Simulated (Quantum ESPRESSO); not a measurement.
Mn3Si:

```xyz
4
Lattice="0.0000 2.8610 2.8610 2.8610 0.0000 2.8610 2.8610 2.8610 0.0000" Properties=species:S:1:pos:R:3 pbc="T T T"
Mn    4.2915    4.2915    4.2915
Mn    1.4305    1.4305    1.4305
Mn    2.8610    2.8610    2.8610
Si    0.0000    0.0000    0.0000
```

Base run:

* Program: Quantum ESPRESSO 7.5
* Functional: PBEsol
* Potentials or basis: GBRV 1.5 PBEsol
* Cutoff: 612 eV
* Density cutoff: 4898 eV
* k mesh: 7 × 7 × 7
* Occupations: fermi-dirac, width 0.05 eV
* Spin: collinear spin, ferromagnetic start
* Starting moments: [4.0, 4.0, 4.0, 0.0] μB
* Hubbard terms: Mn d U = 8 eV

Its results: band gap on the k mesh none (metal or under the smearing width); pressure 65.2 GPa; net moment 12.29 μB per cell; site moments Mn +3.90, +4.17; Si -0.16 μB.

Problem. The run is repeated on the same cell with these changes: hubbard terms from Mn d U = 8 eV to Mn d U = 3 eV. What comes out?

Solution. Band gap on the k mesh none (metal or under the smearing width); pressure 26.6 GPa; net moment 10.03 μB per cell; site moments Mn +3.22, +3.47; Si -0.18 μB.

Caveats: the U is typed as a test and isn't derived for this compound; the pressure on the cell as given is tens of GPa (some runs).

Cost: of two timed runs behind this (inputs of 4 atoms), the shorter needed 2 min of wall time and the longer 2.1 min, on 2 MPI ranks of Arm Neoverse V2. The hosts were shared with other jobs, which can slow a run.
